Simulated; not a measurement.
Input and command of a plane-wave DFT calculation:

```yaml
crystal:
  lattice:
    - [4.4006101322, 0.0, 0.0]
    - [0.0, 4.4006101322, 0.0]
    - [0.0, 0.0, 6.3784588334]
  atoms:
    - { symbol: Li, position: [0.0, 0.0, 0.5] }
    - { symbol: Li, position: [0.5, 0.5, 0.5] }
    - { symbol: Mn, position: [0.0, 0.0, 0.0] }
    - { symbol: Mn, position: [0.5, 0.5, 0.0] }
    - { symbol: As, position: [0.0, 0.5, 0.758] }
    - { symbol: As, position: [0.5, 0.0, 0.242] }
basis:
  ecutwfc: 420
kpoints:
  mp_grid: { grid: [8, 8, 6] }
hamiltonian:
  xc: pbe
scf:
  occupations: { method: gaussian, width: 0.1 }
  lower_state_search: "off"
output:
  forces: true
  stress: true
  eigenvalues: true
```

```bash
dft run input.yaml --threads 1 --pin off --max-ram 2560MiB --backend cpu --events-out ev --progress --plain --runs-dir out
```

Processor: Intel(R) Xeon(R) CPU @ 2.60GHz (Ice Lake), 1 thread, on a host shared with other jobs.

**Question.** How long does it run, and how much memory does it take?

**Answer.** About 11 s on 1 thread of Intel(R) Xeon(R) CPU @ 2.60GHz (Ice Lake), with other jobs on the host, peak memory 0.55 GiB. It solves 40 bands at 60 k points (the mesh reduced by symmetry) with about 2421 plane waves, in 7 SCF iterations.
